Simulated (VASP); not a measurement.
The system is MgRh.

```
CELL_PARAMETERS angstrom
3.08685 0.00000 0.00000
0.00000 3.08685 0.00000
0.00000 0.00000 3.08685
ATOMIC_POSITIONS crystal
Mg 0.00000 0.00000 0.00000
Rh 0.50000 0.50000 0.50000
```

The cell comes from a database or a generator and needn't be the stable form of this composition.

| Property | Result |
| --- | --- |
| Program | VASP 6.6.1 |
| Task | relaxation of cell and atoms |
| Functional | PBE |
| Potentials or basis | VASP PAW PBE potentials, release 64 (Mg, Rh_pv) |
| Cutoff | 600 eV |
| k mesh | 18 × 18 × 18 |
| Occupations | gaussian, width 0.1 eV |
| Spin | no spin polarisation |

At the start: pressure 4.1 GPa; volume 14.71 Å³/atom.

Where does the relaxation end?

Over 4 steps the energy falls by 6.2 meV/atom and the volume is 15.19 Å³/atom (+3.3 %); space group Pm-3m (No. 221, to 0.05 Å).

Step by step:
```csv
step,energy change (eV),largest force (eV/Å),pressure (GPa),volume (Å³)
1,0.0000,0.0000,4.09,29.41
2,-0.0076,0.0000,-2.32,31.04
3,-0.0124,0.0000,-0.11,30.40
4,-0.0124,0.0000,0.06,30.38
```

Final structure:
```yaml
crystal:
  lattice:
    - [3.12014, 0.00000, 0.00000]
    - [0.00000, 3.12014, 0.00000]
    - [0.00000, 0.00000, 3.12014]
  atoms:
    - { symbol: Mg, position: [0.00000, 0.00000, 0.00000] }
    - { symbol: Rh, position: [0.50000, 0.50000, 0.50000] }
```

Timing: the PBE cell relaxation behind this (2 atoms in its input) needed 4.4 min of wall time on one MPI rank of Intel Xeon Platinum 8259CL (Skylake/Cascade Lake). Launch command: `mpirun -np 1 vasp_std > vasp.out`. The host was shared, so the time is rough.
